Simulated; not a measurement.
# LaTe across functionals

```yaml
crystal:
  lattice:
    - [0.00000, 3.21100, 3.21100]
    - [3.21100, 0.00000, 3.21100]
    - [3.21100, 3.21100, 0.00000]
  atoms:
    - { symbol: La, position: [0.00000, 0.00000, 0.00000] }
    - { symbol: Te, position: [0.50000, 0.50000, 0.50000] }
```

Atoms are numbered in the order listed.

The cell is COD entry 1537884, as deposited and not checked against the literature; nothing was relaxed.

Spin–orbit coupling is left out, though it moves levels of the heavy atoms by tenths of an eV or more.

One fixed cell is solved with several functionals by full-potential LAPW, scalar-relativistically. A positive pressure means that the functional wants a larger cell.

The runs use a Γ-centred 10×10×10 k mesh, Fermi–Dirac smearing of 0.08 eV, basis error target 1 meV/atom, no spin polarisation.

Task: Order the settings by the pressure that they give at this fixed cell, lowest first.
A. PBE
B. PBEsol
C. r²SCAN
D. LDA

Result: D (-2.14 GPa), B (-0.81 GPa), A (1.85 GPa), C (2.17 GPa).

```json
{"setting": "PBE", "P (GPa)": "1.85", "lowest level at Γ above −25 eV, from the valence-band top or, without a gap, the Fermi level (eV)": "-17.10"}
{"setting": "LDA", "P (GPa)": "-2.14", "lowest level at Γ above −25 eV, from the valence-band top or, without a gap, the Fermi level (eV)": "-17.03"}
{"setting": "PBEsol", "P (GPa)": "-0.81", "lowest level at Γ above −25 eV, from the valence-band top or, without a gap, the Fermi level (eV)": "-17.03"}
{"setting": "r²SCAN", "P (GPa)": "2.17", "lowest level at Γ above −25 eV, from the valence-band top or, without a gap, the Fermi level (eV)": "-18.03"}
```

Cost: 4 timed runs behind this (inputs of 2 atoms) took 8 to 23 s of wall time each, on one thread of Intel Xeon 6975P-C (Granite Rapids), where recorded. Launch command: `dft run input.yaml --threads 1 --pin off --max-ram 2048MiB --backend cpu --events-out ev --progress --plain --runs-dir out`. Some hosts were shared, and the program was a development build.
